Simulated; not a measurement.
Collinear states of BaRuO₃

Theory: DFT PBE, scalar-relativistic, plane waves, PAW.

```yaml
crystal:
  lattice:
    - [4.06367, 0.00000, 0.00000]
    - [0.00000, 4.06367, 0.00000]
    - [0.00000, 0.00000, 4.06367]
  atoms:
    - { symbol: Ba, position: [0.00000, 0.00000, 0.00000] }
    - { symbol: Ru, position: [0.50000, 0.50000, 0.50000] }
    - { symbol: O, position: [0.50000, 0.50000, 0.00000] }
    - { symbol: O, position: [0.50000, 0.00000, 0.50000] }
    - { symbol: O, position: [0.00000, 0.50000, 0.50000] }
```

The plane-wave cutoff is 420 eV and the Γ-centred k-mesh is 10×10×10. The occupation rule is Gaussian smearing, 0.1 eV and the list of starting moments (μB, in atom order) is 0 1 0 0 0. The check for lower electronic states after the SCF is off.

Each order was relaxed in cell and atoms. A propagation vector, in units of the reciprocal vectors, doubles the cell, which takes an equally dense mesh. Site moments are spin moments in atom-centred spheres that scale with the neighbour distance. The states are those that the runs reached from these starts; a lower one can exist.

Starts tried: no spin; ferromagnetic; antiferromagnetic, doubled cell, propagation vector (0, 0, 1/2). Which state comes out lowest, and what are the moments?

The lowest state is ferromagnetic, reached from the start “ferromagnetic”, with site moments (μB) Ru +0.98, O +0.15 (×3).

```
                                                          start ends energy above lowest (meV/atom) site moments (μB) gap on mesh (eV) volume (Å³/atom)
                                                        no spin non-magnetic                            15.9                                  none over 0.05             metal             13.05
                                                  ferromagnetic ferromagnetic                            0.00                          Ru +0.98, O +0.15 (×3) metal             13.17
antiferromagnetic, doubled cell, propagation vector (0, 0, 1/2) antiferromagnetic                            5.96  Ru +0.86, O +0.16 (×2), Ru -0.86, O -0.16 (×2) metal             13.15
```

Symmetry holds off the tilts and polar distortions that many cubic perovskites undergo.

Cost: 3 runs of about 5.8 core-minutes in all, on Arm Neoverse V2 (shared hosts).